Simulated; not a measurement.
Elastic constants of LiHg (Pm-3m), step by step

```
CELL_PARAMETERS angstrom
3.19705 0.00000 0.00000
0.00000 3.19705 0.00000
0.00000 0.00000 3.19705
ATOMIC_POSITIONS crystal
Li 0.00000 0.00000 0.00000
Hg 0.50000 0.50000 0.50000
```

Unless marked otherwise, the numbers come from LDA, all-electron LAPW, scalar-relativistic. k mesh 14×14×14, strains of ±0.005, Fermi-Dirac smearing of 0.100 eV, basis error target 1 meV/atom. The cell was relaxed by PAW under this functional, which moved its volume by -8 % from the database entry's.

The cell is cubic and carries a residual pressure of 0.00 GPa at this level. Each strain component that symmetry leaves independent is applied at ±0.005, the ions relax wherever a strain frees them, and the stress (tension positive, GPa) is read. Shears are engineering strains, γ = 2ε.

```
strain    size      σxx      σyy      σzz      σyz     σxz     σxy
    xx  -0.005  -0.2833  -0.2140  -0.2140   0.0000  0.0000  0.0000
    xx  +0.005   0.2779   0.2071   0.2071   0.0000  0.0000  0.0000
    yz  -0.005  -0.0012  -0.0003  -0.0003  -0.1778  0.0000  0.0000
    yz  +0.005  -0.0012  -0.0003  -0.0003   0.1778  0.0000  0.0000
```

A central difference gives one constant, for example C11 ≈ (0.2779 − (-0.2833))/(0.01) = 56.1 GPa; the program then imposes the crystal's symmetry on the whole matrix.

(1) What are the independent elastic constants?

(2) Do they meet the Born conditions?

(3) What moduli does a random aggregate of grains have?

(4) With the density of 10.546 g/cm³, how fast does sound travel, and what Debye temperature follows?

(5) How far do the constants move if PAW replaces LAPW in the same cell?

(6) How do the constants change if the ions are clamped to the homogeneous strain?

Results:

(1) C11 = 56.1, C12 = 42.1, C44 = 35.6 GPa.

(2) C11 − C12 = 14.0, C11 + 2C12 = 140.4 and C44 = 35.6 GPa must all be positive, so the crystal is elastically stable; that says nothing yet of its phonons.

(3) B = (C11 + 2C12)/3 = 46.8 GPa. G_V = (C11 − C12 + 3C44)/5 = 24.1 and G_R = 5(C11 − C12)C44/(4C44 + 3(C11 − C12)) = 13.5, so G_H = 18.8 GPa. Then E = 9BG/(3B + G) = 49.8 GPa, ν = (3B − 2G)/(6B + 2G) = 0.323 and B/G = 2.48, on the ductile side of Pugh's 1.75 (a rule of thumb).

(4) 

| direction | slow (m/s) | middle (m/s) | fast (m/s) |
| --- | --- | --- | --- |
| [100] | 1836 | 1836 | 2307 |
| [110] | 815 | 1836 | 2834 |
| [111] | 1252 | 1252 | 2989 |

The mean of v⁻³ over directions and branches gives v_m = 1431 m/s and θ_D = (ħ/k_B) v_m (6π²n)^(1/3) = 168 K, n being atoms per volume. Young's modulus spans 20 to 85 GPa over directions, and the universal anisotropy index is 3.93.

(5) 

| constant | LAPW (GPa) | PAW (GPa) | difference |
| --- | --- | --- | --- |
| C11 | 56.1 | 56.0 | -0.1 |
| C12 | 42.1 | 42.0 | -0.1 |
| C44 | 35.6 | 35.5 | -0.1 |

(6) None moves by more than 0.3 GPa: by symmetry a homogeneous strain puts no force on these sites.

Limits of these numbers: responses of metals move with mesh and smearing; no spin-orbit coupling on heavy atoms; the softest shear constant rests on one k mesh, and a soft shear can herald a distortion on cooling; the frozen-core PAW files of the compared runs were fitted under PBE, their cores solved anew for this functional.

Timing: 3 timed runs behind this (LDA elastic-constant; inputs of 2 atoms) took 46 s to 4 min of wall time each, on one thread of Arm Neoverse V1. Launch command: `dft run input.yaml --threads 1 --pin off --max-ram 2560MiB --backend cpu --events-out ev --progress --plain --runs-dir out`. The hosts were shared, and the program was a development build.
